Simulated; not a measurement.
ScCuO2:

```
CELL_PARAMETERS angstrom
3.21460 0.00000 0.00000
-1.60730 2.78393 0.00000
0.00000 0.00000 11.38570
ATOMIC_POSITIONS crystal
Cu 0.66667 0.33333 0.75000
Cu 0.33333 0.66667 0.25000
Sc 0.00000 0.00000 0.00000
Sc 0.00000 0.00000 0.50000
O 0.66667 0.33333 0.91072
O 0.33333 0.66667 0.41072
O 0.66667 0.33333 0.58928
O 0.33333 0.66667 0.08928
```

Base run:

```yaml
Program: an electronic-structure code
Functional: PBE
Potentials_or_basis: built-in PAW
Cutoff: "420 eV (not typed: the program's choice for these potentials)"
k_mesh: 10 × 10 × 3
Occupations: gaussian, width 0.05 eV
Spin: no spin polarisation
```

Its results: band gap on the k mesh 2.36 eV, direct; pressure 3.1 GPa; largest force 0.036 eV/Å.

Problem. The run is repeated on the same cell with these changes: functional from PBE to r2SCAN; cutoff from 420 eV (not typed: the program's choice for these potentials) to 500 eV (not typed: the program's choice for these potentials); occupations from gaussian, width 0.05 eV to gaussian, width 0.1 eV. What comes out?

Solution. Band gap on the k mesh 2.59 eV, direct; pressure -0.4 GPa; largest force 0.132 eV/Å.

Caveats: odd divisions of the mesh miss points on the zone boundary, where band edges often lie, so the gap on the mesh can be too wide; the PAW data sets come from PBE, with cores solved anew for the run's functional, which leaves a small shift of forces and pressure (some runs).

A k mesh can miss the band edges.

Time and hardware: of two timed runs behind this (inputs of 8 atoms), the shorter needed 2.6 s of wall time and the longer 8.9 s, on 4 threads of AMD EPYC (Zen 3). Among them: PBE single point, 2.6 s. Launch command: `dft run input.yaml --threads 4 --pin off --max-ram 11264MiB --backend cpu --events-out ev --progress --plain --runs-dir out`. The hosts were shared, so the times are rough. The program was a development build.
